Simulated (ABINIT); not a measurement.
# BaO (Fm-3m) in ABINIT: a series of runs

The runs below take BaO through single point, with revPBE, PW91, WC.

All numbers are computed with ABINIT 10.8.3 (patched build); they aren't measurements. Logs are shortened: lines on timing, memory, paths and dates and some standing lists are left out, and cuts for length are marked. The log counts tension as positive stress, the text compression.

**1. The crystal as given**

It takes space group Fm-3m (No. 225, cubic). The conventional cell has a = 5.500 Å, b = 5.500 Å, c = 5.500 Å, α = 90.00°, β = 90.00°, γ = 90.00°. Ba (site symmetry m-3m) has 6 O at 2.75 Å as nearest neighbours. O (site symmetry m-3m) has 6 Ba at 2.75 Å as nearest neighbours.

**2. Single point, revPBE**

run.abi

```
pp_dirpath "./"
pseudos "Ba.GGA_PBE-JTH.xml, O.GGA_PBE-JTH.xml"

acell 3.8890872965 3.8890872965 3.8890872965 Angstrom
rprim
     0.0000000000     0.7071067812     0.7071067812
     0.7071067812     0.0000000000     0.7071067812
     0.7071067812     0.7071067812     0.0000000000
ntypat 2
znucl 56 8
natom 2
typat 1 2
xcart
     0.0000000000     0.0000000000     0.0000000000
     2.7500000000     2.7500000000     2.7500000000 Angstrom

ecut 28.0
pawecutdg 50.0
pawxcdev 0

kptopt 1
ngkpt 8 8 8
nshiftk 1
shiftk 0.0 0.0 0.0

ixc 14

nband 12
occopt 3
tsmear 0.05 eV

nstep 100
tolvrs 1.0e-9

iomode 3
prtwf 0
prtden 0
prteig 0
prtebands 0
```

Potentials or basis: JTH PAW PBE v2.0.

Launch:

```bash
$ abinit run.abi > log 2>&1
```

run.abo:

```text
.Version 10.8.3 of ABINIT
 Symmetries : space group Fm -3 m (#225); Bravais cF (face-center cubic)
================================================================================
 Values of the parameters that define the memory need of the present run
     intxc =       0    ionmov =       0      iscf =      17    lmnmax =      18
     lnmax =       6     mgfft =      36  mpssoang =       3    mqgrid =    3001
     natom =       2  nloc_mem =       2    nspden =       1   nspinor =       1
    nsppol =       1      nsym =      48    n1xccc =       1    ntypat =       2
    occopt =       3   xclevel =       2
       mpw =        2003          nfft =       46656          nkpt =          29
 PAW method is used; the additional fine FFT grid is defined by:
   mgfftf=        48    nfftf =    110592
================================================================================
================================================================================

--------------------------------------------------------------------------------
------------- Echo of variables that govern the present computation ------------
--------------------------------------------------------------------------------
 -outvars: echo values of preprocessed input variables --------
            acell      7.3493098701E+00  7.3493098701E+00  7.3493098701E+00 Bohr
              amu      1.37327000E+02  1.59994000E+01
             ecut      2.80000000E+01 Hartree
              ixc          14
         kptrlatt        8    0    0      0    8    0      0    0    8
          kptrlen      5.87944790E+01
            natom           2
            nband          12
            ngfft          36      36      36
          ngfftdg          48      48      48
             nkpt          29
            nstep         100
             nsym          48
           ntypat           2
           occopt           3
        pawecutdg      5.00000000E+01 Hartree
         pawxcdev           0
           prtden           0
        prtebands           0
           prteig           0
            prtwf           0
            rprim      0.0000000000E+00  7.0710678120E-01  7.0710678120E-01
                       7.0710678120E-01  0.0000000000E+00  7.0710678120E-01
                       7.0710678120E-01  7.0710678120E-01  0.0000000000E+00
          spgroup         225
           tolvrs      1.00000000E-09
           tsmear      1.83746611E-03 Hartree
            typat      1  2
           useylm           1
           xangst      0.0000000000E+00  0.0000000000E+00  0.0000000000E+00
                       2.7500000000E+00  2.7500000000E+00  2.7500000000E+00
            xcart      0.0000000000E+00  0.0000000000E+00  0.0000000000E+00
                       5.1967468463E+00  5.1967468463E+00  5.1967468463E+00
             xred      0.0000000000E+00  0.0000000000E+00  0.0000000000E+00
                       5.0000000000E-01  5.0000000000E-01  5.0000000000E-01
            znucl       56.00000    8.00000

================================================================================

 chkinp: Checking input parameters for consistency.

================================================================================
== DATASET  1 ==================================================================

--- !DatasetInfo
iteration_state: {dtset: 1, }
dimensions: {natom: 2, nkpt: 29, mband: 12, nsppol: 1, nspinor: 1, nspden: 1, mpw: 2003, }
cutoff_energies: {ecut:  28.0, pawecutdg:  50.0, }
electrons: {nelect:   1.60000000E+01, charge:   0.00000000E+00, occopt:   3.00000000E+00, tsmear:   1.83746611E-03, }
meta: {optdriver: 0, ionmov: 0, optcell: 0, iscf: 17, paral_kgb: 0, }
...

 Exchange-correlation functional for the present dataset will be:
  GGA: revPBE functional - ixc=14
  Zhang and Yang, PRL 80, 890 (1998)

 Real(R)+Recip(G) space primitive vectors, cartesian coordinates (Bohr,Bohr^-1):
 R(1)=  0.0000000  5.1967468  5.1967468  G(1)= -0.0962140  0.0962140  0.0962140
 R(2)=  5.1967468  0.0000000  5.1967468  G(2)=  0.0962140 -0.0962140  0.0962140
 R(3)=  5.1967468  5.1967468  0.0000000  G(3)=  0.0962140  0.0962140 -0.0962140
 Unit cell volume ucvol=  2.8068854E+02 bohr^3
 Angles (23,13,12)=  6.00000000E+01  6.00000000E+01  6.00000000E+01 degrees

 Coarse grid specifications (used for wave-functions):

 getcut: wavevector=  0.0000  0.0000  0.0000  ngfft=  36  36  36
         ecut(hartree)=     28.000   => boxcut(ratio)=   2.05642

 Fine grid specifications (used for densities):

 getcut: wavevector=  0.0000  0.0000  0.0000  ngfft=  48  48  48
         ecut(hartree)=     50.000   => boxcut(ratio)=   2.05185

--- Pseudopotential description ------------------------------------------------
- pspini: atom type   1  psp file is ./Ba.GGA_PBE-JTH.xml
 Pseudopotential format is: paw10
 basis_size (lnmax)=  6 (lmn_size= 18), orbitals=   0   0   1   1   2   2
 Spheres core radius: rc_sph= 2.31518568
 Shapefunction is SIN type: shapef(r)=[sin(pi*r/rshp)/(pi*r/rshp)]**2
 Radius for shape functions =  1.90897922
 Compensation charge density is not taken into account in XC energy/potential

- pspini: atom type   2  psp file is ./O.GGA_PBE-JTH.xml
 Pseudopotential format is: paw10
 basis_size (lnmax)=  4 (lmn_size=  8), orbitals=   0   0   1   1
 Spheres core radius: rc_sph= 1.41465230
 Shapefunction is SIN type: shapef(r)=[sin(pi*r/rshp)/(pi*r/rshp)]**2
 Radius for shape functions =  1.20231231
 Compensation charge density is not taken into account in XC energy/potential

   1.06045258E+03                                ecore*ucvol(ha*bohr**3)
--------------------------------------------------------------------------------

================================================================================

--- !BeginCycle
iteration_state: {dtset: 1, }
solver: {iscf: 17, nstep: 100, nline: 4, wfoptalg: 10, }
tolerances: {tolvrs: 1.00E-09, }
...

     iter   Etot(hartree)      deltaE(h)  residm     nres2
 ETOT  1  -42.066909595896    -4.207E+01 3.636E-02 4.393E+01
 ETOT  2  -42.056266049612     1.064E-02 4.121E-02 6.124E+01
 ETOT  3  -42.004569212196     5.170E-02 6.119E-03 2.742E+00
 ETOT  4  -42.006702300309    -2.133E-03 3.534E-04 1.024E+00
 ETOT  5  -42.005657892748     1.044E-03 2.978E-04 3.640E-02
 ETOT  6  -42.005827937358    -1.700E-04 9.890E-05 7.832E-03
 ETOT  7  -42.005825783426     2.154E-06 6.315E-05 6.025E-04
 ETOT  8  -42.005829350654    -3.567E-06 2.204E-05 1.110E-04
 ETOT  9  -42.005829231163     1.195E-07 1.621E-05 1.552E-05
 ETOT 10  -42.005829215060     1.610E-08 6.348E-06 1.583E-06
 ETOT 11  -42.005829214764     2.954E-10 6.496E-06 3.152E-07
 ETOT 12  -42.005829214618     1.463E-10 5.932E-06 1.083E-08
 ETOT 13  -42.005829214630    -1.221E-11 6.160E-06 9.153E-09
 ETOT 14  -42.005829214621     9.280E-12 5.427E-06 8.412E-10

 At SCF step   14       nres2   =  8.41E-10 < tolvrs=  1.00E-09 =>converged.

 Cartesian components of stress tensor (hartree/bohr^3)
  sigma(1 1)= -2.07094245E-04  sigma(3 2)=  0.00000000E+00
  sigma(2 2)= -2.07094245E-04  sigma(3 1)=  0.00000000E+00
  sigma(3 3)= -2.07094245E-04  sigma(2 1)=  0.00000000E+00

--- !ResultsGS
iteration_state: {dtset: 1, }
comment   : Summary of ground state results
lattice_vectors:
- [  0.0000000,   5.1967468,   5.1967468, ]
- [  5.1967468,   0.0000000,   5.1967468, ]
- [  5.1967468,   5.1967468,   0.0000000, ]
lattice_lengths: [   7.34931,    7.34931,    7.34931, ]
lattice_angles: [ 60.000,  60.000,  60.000, ] # degrees, (23, 13, 12)
lattice_volume:   2.8068854E+02
convergence: {deltae:  9.280E-12, res2:  8.412E-10, residm:  5.427E-06, diffor: null, }
etotal    :  -4.20058292E+01
entropy   :   0.00000000E+00
fermie    :   1.37143416E-01
cartesian_stress_tensor: # hartree/bohr^3
- [ -2.07094245E-04,   0.00000000E+00,   0.00000000E+00, ]
- [  0.00000000E+00,  -2.07094245E-04,   0.00000000E+00, ]
- [  0.00000000E+00,   0.00000000E+00,  -2.07094245E-04, ]
pressure_GPa:   6.0929E+00
xred      :
- [  0.0000E+00,   0.0000E+00,   0.0000E+00, Ba]
- [  5.0000E-01,   5.0000E-01,   5.0000E-01,  O]
cartesian_forces: # hartree/bohr
- [ -0.00000000E+00,  -0.00000000E+00,  -0.00000000E+00, ]
- [ -0.00000000E+00,  -0.00000000E+00,  -0.00000000E+00, ]
force_length_stats: {min:   0.00000000E+00, max:   0.00000000E+00, mean:   0.00000000E+00, }
...

 Integrated electronic density in atomic spheres:
 ------------------------------------------------
 Atom  Sphere_radius  Integrated_density
    1        2.31519          6.55130201
    2        1.41465          4.51377417

================================================================================

 ----iterations are completed or convergence reached----

 Mean square residual over all n,k,spin=   17.207E-09; max=  54.272E-07
 reduced coordinates (array xred) for    2 atoms
       0.000000000000      0.000000000000      0.000000000000
       0.500000000000      0.500000000000      0.500000000000
 rms dE/dt=  0.0000E+00; max dE/dt=  0.0000E+00; dE/dt below (all hartree)
    1       0.000000000000      0.000000000000      0.000000000000
    2       0.000000000000      0.000000000000      0.000000000000

 cartesian coordinates (angstrom) at end:
    1      0.00000000000000     0.00000000000000     0.00000000000000
    2      2.75000000003393     2.75000000003393     2.75000000003393

 cartesian forces (hartree/bohr) at end:
    1     -0.00000000000000    -0.00000000000000    -0.00000000000000
    2     -0.00000000000000    -0.00000000000000    -0.00000000000000
 frms,max,avg= 0.0000000E+00 0.0000000E+00   0.000E+00  0.000E+00  0.000E+00 h/b

 cartesian forces (eV/Angstrom) at end:
    1     -0.00000000000000    -0.00000000000000    -0.00000000000000
    2     -0.00000000000000    -0.00000000000000    -0.00000000000000
 frms,max,avg= 0.0000000E+00 0.0000000E+00   0.000E+00  0.000E+00  0.000E+00 e/A
 length scales=  7.349309870132  7.349309870132  7.349309870132 bohr
              =  3.889087296500  3.889087296500  3.889087296500 angstroms
 Fermi (or HOMO) energy (hartree) =   0.13714   Average Vxc (hartree)=  -0.36338
 Eigenvalues (hartree) for nkpt=  29  k points:
 kpt#   1, nband= 12, wtk=  0.00195, kpt=  0.0000  0.0000  0.0000 (reduced coord)
  -0.85455   -0.45697   -0.28414   -0.28414   -0.28414    0.08475    0.08475    0.08475
   0.23852    0.27300    0.27300    0.27300
      occupation numbers for kpt#   1
   2.00000    2.00000    2.00000    2.00000    2.00000    2.00000    2.00000    2.00000
   0.00000    0.00000    0.00000    0.00000
 prteigrs : prtvol=0 or 1, do not print more k-points.

--- !EnergyTerms
iteration_state     : {dtset: 1, }
comment             : Components of total free energy in Hartree
kinetic             :  1.67528934094671E+01
hartree             :  7.23029187029814E+00
xc                  : -1.26550661717441E+01
Ewald energy        : -3.62875665569846E+01
psp_core            :  3.77804017661215E+00
local_psp           : -2.28385146108364E+01
PAW spherical_terms :  2.01409479176655E+00
internal            : -4.20058270914211E+01
'-kT*entropy'       : -2.77765828259515E-12
total_energy        : -4.20058270914239E+01
total_energy_eV     : -1.14303678556663E+03
...

--- !EnergyTermsDC
iteration_state     : {dtset: 1, }
comment             : '"Double-counting" decomposition of free energy'
band_energy         : -4.05205423748991E+00
Ewald energy        : -3.62875665569846E+01
psp_core            :  3.77804017661215E+00
xc_dc               : -7.71756003807867E+00
PAW spherical_terms :  2.27331144132287E+00
internal            : -4.20058292146181E+01
'-kT*entropy'       : -2.77765828259515E-12
total_energy_dc     : -4.20058292146209E+01
total_energy_dc_eV  : -1.14303684334176E+03
...

--- !EnergyTermsWithPAWCore
iteration_state     : {dtset: 1, }
comment             : 'Components of total free energy, including PAW core contributions'
Total energy        : -8.21129424762506E+03
Total energy DC     : -8.21129424974826E+03
Total energy (eV)   : -2.23440699351528E+05
Total energy DC (eV): -2.23440699409303E+05
...

 Cartesian components of stress tensor (hartree/bohr^3)
  sigma(1 1)= -2.07094245E-04  sigma(3 2)=  0.00000000E+00
  sigma(2 2)= -2.07094245E-04  sigma(3 1)=  0.00000000E+00
  sigma(3 3)= -2.07094245E-04  sigma(2 1)=  0.00000000E+00

-Cartesian components of stress tensor (GPa)         [Pressure=  6.0929E+00 GPa]
- sigma(1 1)= -6.09292304E+00  sigma(3 2)=  0.00000000E+00
- sigma(2 2)= -6.09292304E+00  sigma(3 1)=  0.00000000E+00
- sigma(3 3)= -6.09292304E+00  sigma(2 1)=  0.00000000E+00

== END DATASET(S) ==============================================================
================================================================================

 -outvars: echo values of variables after computation  --------
            acell      7.3493098701E+00  7.3493098701E+00  7.3493098701E+00 Bohr
           etotal     -4.2005829215E+01
            fcart     -0.0000000000E+00 -0.0000000000E+00 -0.0000000000E+00
                      -0.0000000000E+00 -0.0000000000E+00 -0.0000000000E+00
            rprim      0.0000000000E+00  7.0710678120E-01  7.0710678120E-01
                       7.0710678120E-01  0.0000000000E+00  7.0710678120E-01
                       7.0710678120E-01  7.0710678120E-01  0.0000000000E+00
           strten     -2.0709424486E-04 -2.0709424486E-04 -2.0709424486E-04
                       0.0000000000E+00  0.0000000000E+00  0.0000000000E+00
           xangst      0.0000000000E+00  0.0000000000E+00  0.0000000000E+00
                       2.7500000000E+00  2.7500000000E+00  2.7500000000E+00
             xred      0.0000000000E+00  0.0000000000E+00  0.0000000000E+00
                       5.0000000000E-01  5.0000000000E-01  5.0000000000E-01
 Calculation completed.
```

Wall time 29 s (1 thread of Intel Xeon Platinum 8488C (Sapphire Rapids), shared host); peak memory 0.13 GiB.

What came out:

| Property | Result |
| --- | --- |
| Free energy | -1143.0368 eV |
| Pressure | 6.1 GPa |
| Band gap on the k mesh | 2.01 eV, direct |
| Valence electrons inside the program's atomic spheres | Ba 6.55; O 4.51 |

Caveat: this set's barium file shifts pressures by 1.5 GPa and gaps by 0.1 eV against other sets; the PAW data sets were made with another functional, which shifts forces and pressure a little; spin-orbit coupling is left out, which moves the levels of the heavy elements.

**3. Single point, PW91**

run.abi: that of step 2 with these lines changed.

```diff
@@ -25,3 +25,3 @@
 
-ixc 14
+ixc -109134
```

Potentials or basis: JTH PAW PBE v2.0.

Launch:

```bash
$ abinit run.abi > log 2>&1
```

Run time: 33 s. Hardware: 1 thread of Intel Xeon Platinum 8488C (Sapphire Rapids), shared host; peak memory 0.13 GiB.

The run converged. Its results:

```yaml
Free_energy: -1147.0467 eV
Pressure: 3.8 GPa
Band_gap_on_the_k_mesh: 1.93 eV, direct
Valence_electrons_inside_the_program's_atomic_spheres: Ba 6.54; O 4.51
```

Levels at points of the mesh, in eV from the valence-band top:
```
           k point  band 5  band 6  band 7  band 8  band 9  band 10  band 11  band 12
(0.00, 0.00, 0.00)  -10.36   -0.41   -0.41   -0.41    3.64     4.70     4.70     4.70
(0.50, 0.00, 0.00)  -10.49   -2.07   -1.56   -1.56    4.96     7.24     7.24     8.26
(0.50, 0.50, 0.00)  -10.98   -0.19   -0.19    0.00    1.93     6.08     9.01     9.49
```

Caveat: this set's barium file shifts pressures by 1.5 GPa and gaps by 0.1 eV against other sets; the PAW data sets were made with another functional, which shifts forces and pressure a little; spin-orbit coupling is left out, which moves the levels of the heavy elements.

**4. Single point, WC**

run.abi: that of step 3 with these lines changed.

```diff
@@ -25,3 +25,3 @@
 
-ixc -109134
+ixc 23
```

Potentials or basis: JTH PAW PBE v2.0.

Launch:

```bash
$ abinit run.abi > log 2>&1
```

run.abo:

```text
.Version 10.8.3 of ABINIT
 Symmetries : space group Fm -3 m (#225); Bravais cF (face-center cubic)
================================================================================
 Values of the parameters that define the memory need of the present run
     intxc =       0    ionmov =       0      iscf =      17    lmnmax =      18
     lnmax =       6     mgfft =      36  mpssoang =       3    mqgrid =    3001
     natom =       2  nloc_mem =       2    nspden =       1   nspinor =       1
    nsppol =       1      nsym =      48    n1xccc =       1    ntypat =       2
    occopt =       3   xclevel =       2
       mpw =        2003          nfft =       46656          nkpt =          29
 PAW method is used; the additional fine FFT grid is defined by:
   mgfftf=        48    nfftf =    110592
================================================================================
================================================================================

--------------------------------------------------------------------------------
[... 243 lines left out ...]
- sigma(1 1)= -7.27860231E-01  sigma(3 2)=  0.00000000E+00
- sigma(2 2)= -7.27860231E-01  sigma(3 1)=  0.00000000E+00
- sigma(3 3)= -7.27860231E-01  sigma(2 1)=  0.00000000E+00

== END DATASET(S) ==============================================================
================================================================================

 -outvars: echo values of variables after computation  --------
            acell      7.3493098701E+00  7.3493098701E+00  7.3493098701E+00 Bohr
           etotal     -4.2089814867E+01
            fcart     -0.0000000000E+00 -0.0000000000E+00 -0.0000000000E+00
                      -0.0000000000E+00 -0.0000000000E+00 -0.0000000000E+00
            rprim      0.0000000000E+00  7.0710678120E-01  7.0710678120E-01
                       7.0710678120E-01  0.0000000000E+00  7.0710678120E-01
                       7.0710678120E-01  7.0710678120E-01  0.0000000000E+00
           strten     -2.4739466419E-05 -2.4739466419E-05 -2.4739466419E-05
                       0.0000000000E+00  0.0000000000E+00  0.0000000000E+00
           xangst      0.0000000000E+00  0.0000000000E+00  0.0000000000E+00
                       2.7500000000E+00  2.7500000000E+00  2.7500000000E+00
             xred      0.0000000000E+00  0.0000000000E+00  0.0000000000E+00
                       5.0000000000E-01  5.0000000000E-01  5.0000000000E-01
 Calculation completed.
```

It took 29 s on 1 thread of Intel Xeon Platinum 8488C (Sapphire Rapids), shared host; peak memory 0.13 GiB.

What came out:

```
Free energy                                           : -1145.3222 eV
Pressure                                              : 0.7 GPa
Band gap on the k mesh                                : 1.82 eV, direct
Valence electrons inside the program's atomic spheres : Ba 6.53; O 4.49
```

Caveat: this set's barium file shifts pressures by 1.5 GPa and gaps by 0.1 eV against other sets; the PAW data sets were made with another functional, which shifts forces and pressure a little; spin-orbit coupling is left out, which moves the levels of the heavy elements. A k mesh can miss the band edges.

**5. The runs side by side**

| level | gap on the mesh (eV) | pressure (GPa) |
| --- | --- | --- |
| revPBE | 2.01 | 6.1 |
| PW91 | 1.93 | 3.8 |
| WC | 1.82 | 0.7 |

Alike in all rows: task single point; potentials or basis JTH PAW PBE v2.0; no spin polarisation; cell as given; k mesh 8 × 8 × 8; cutoff (eV) 762; smearing fermi-dirac 0.05 eV.

On the cell as given the gap runs from 1.82 eV (WC) to 2.01 eV (revPBE). The pressure there spans 0.7 GPa (WC) to 6.1 GPa (revPBE); a positive pressure means that this level wants a larger cell, a negative one a smaller.

Caveats: this set's barium file shifts pressures by 1.5 GPa and gaps by 0.1 eV against other sets; the PAW data sets were made with another functional, which shifts forces and pressure a little; spin-orbit coupling is left out, which moves the levels of the heavy elements.

Absolute energies hang on the potentials; compare differences alone.
